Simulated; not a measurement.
## ZrGeSb: what symmetry allows forces and stress to be

```yaml
crystal:
  lattice:
    - [3.93719, 0.00000, 0.15287]
    - [0.00000, 3.98462, 0.00000]
    - [0.34861, 0.00000, 8.74836]
  atoms:
    - { symbol: Zr, position: [0.50523, 0.00000, 0.24224] }
    - { symbol: Zr, position: [0.99897, 0.50000, 0.76595] }
    - { symbol: Ge, position: [0.56185, 0.50000, 0.00957] }
    - { symbol: Ge, position: [0.95502, 0.00000, 0.99592] }
    - { symbol: Sb, position: [0.49279, 0.00000, 0.61228] }
    - { symbol: Sb, position: [0.98614, 0.50000, 0.37404] }
```

Theory: DFT PBE, scalar-relativistic, plane waves, PAW.

Settings: cutoff 420 eV, Γ-centred mesh 8×8×4 on the computed 6-atom cell, Gaussian smearing of 0.10 eV; no spin polarisation.

This distorted cell has space group Pm, with 2 operations.

Q: Without a calculation: in which directions can each atom feel a force?

A: A force must be left unchanged by every operation that keeps its atom in place, so it lies in the space that those operations leave fixed. Atoms that the group maps onto each other feel forces of one size.
| atom | site symmetry | operations at the site | equivalent to atom | allowed force (Cartesian) |
| --- | --- | --- | --- | --- |
| Zr1 | m | 2 | 1 | in the plane normal to (0.00, 1.00, 0.00) |
| Zr2 | m | 2 | 2 | in the plane normal to (0.00, 1.00, 0.00) |
| Ge3 | m | 2 | 3 | in the plane normal to (0.00, 1.00, 0.00) |
| Ge4 | m | 2 | 4 | in the plane normal to (0.00, 1.00, 0.00) |
| Sb5 | m | 2 | 5 | in the plane normal to (0.00, 1.00, 0.00) |
| Sb6 | m | 2 | 6 | in the plane normal to (0.00, 1.00, 0.00) |

That leaves 12 independent force components of 18, tied by 2 conditions that the forces sum to zero, so 10 remain. A relaxation in this cell that keeps the symmetry moves the atoms in these directions alone.

Q: And the stress tensor?

A: It must be invariant under the point group, which leaves 4 independent components: yz, xy vanish.

Q: Do the computed values obey this?

A: Yes. Forces (eV/Å):
```
Zr1 -0.508  0.000  1.337
Zr2  0.288  0.000 -1.878
Ge3 -1.731  0.000  0.122
Ge4  1.561  0.000 -0.026
Sb5  0.414  0.000  0.195
Sb6 -0.025  0.000  0.251
```

Stress (GPa, compression positive, xx yy zz yz xz xy): -2.33 -3.96 0.53 0.00 -6.55 0.00. The program imposes the same operations on density, forces and stress, so this confirms the analysis and is no independent test of the calculation.

Cost: the PBE single point behind this (6 atoms in its input) took 33 s (wall time) on one thread (processor not recorded). The program was a development build.
